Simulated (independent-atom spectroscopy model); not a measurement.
## Microprobe k-ratios of LiCuO

Material: LiCuO, density 4.161 g/cm³ (from a cell in the Crystallography Open Database). k-ratios are calculated against notional pure-element standards by Monte Carlo with 8000 tracks; absorption is included, secondary fluorescence is not, and H to Be give no line. Absorption of lines under 1 keV comes from tables that are poor there, so their k-ratios are uncertain by tens of per cent; lines near an edge of the matrix are ill-defined too.

Beam 15 keV at normal incidence, take-off angle 52.5°.

```tsv
line	mass share (%)	k-ratio	k / mass fraction	escaping fraction	mean depth (nm)
Cu Kα	73.5	0.673	0.92	0.99	260
O Kα	18.5	0.135	0.73	0.45	460
```

Run: 0.51 s of CPU time on 1 thread of Intel(R) Xeon(R) Processor @ 2.60GHz (shared host), peak memory 0.87 GiB. The time includes the standards where they had not yet been cached.
